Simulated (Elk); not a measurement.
HoBi under changes of volume

One of the cells (30.196 Å³/atom); the others are scaled copies at fixed shape and fractional positions:

```xyz
2
Lattice="0.0000 3.1140 3.1140 3.1140 0.0000 3.1140 3.1140 3.1140 0.0000" Properties=species:S:1:pos:R:3 pbc="T T T"
Bi    3.1140    3.1140    3.1140
Ho    0.0000    0.0000    0.0000
```

| Item | Value |
| --- | --- |
| Program | Elk 11.2.3 (patched build) |
| Functional | PBE |
| Potentials or basis | APW+lo converged |
| rgkmax | 10 |
| k mesh | 7 × 7 × 7 |
| Occupations | fermi-dirac, width 0.05 eV |
| Spin | collinear spin, ferromagnetic start |
| Seed fields in the spheres | [0.0, 4.0] a.u. |

```csv
volume (Å³/atom),energy over the lowest point (meV/atom),moment (μB per cell)
28.385,96.83,3.75
28.989,67.93,3.75
29.593,45.08,3.75
30.196,27.34,3.75
30.800,14.21,3.74
31.404,?,?
32.008,0.00,3.73
```

Problem. What does the run at 31.404 Å³/atom give?

Solution. Energy over the lowest point 5.32 meV/atom; moment 3.74 μB per cell.

Worked out: A Birch-Murnaghan fit of order 3 (a polynomial in V^(-2/3)) to the other rows has its minimum at 32.72 Å³/atom, just outside them, with B0 = V·E''(V) = 41 GPa and B' = 5.3. It gives 5.28 meV/atom at 31.404 Å³/atom, against the run's 5.32. A straight line through the other rows of the moment, of slope -0.00568 μB per Å³/atom, gives 3.74 μB, against the run's 3.74.

Energies are extrapolated to zero smearing.

Caveats: no other magnetic states were tried; the magnetic or orbital state may not be the lowest; without U or exact exchange the f levels are misplaced, which can close gaps and shift moments and volumes; some core charge leaks from the spheres.

Run times: 7 timed runs behind this (PBE equation of state; inputs of 2 atoms) took 81 to 94 s of wall time each (median 85 s), on 4 threads of Arm Neoverse V1. Launch command: `OMP_NUM_THREADS=4 elk`. The hosts were shared with other jobs, which can slow a run.
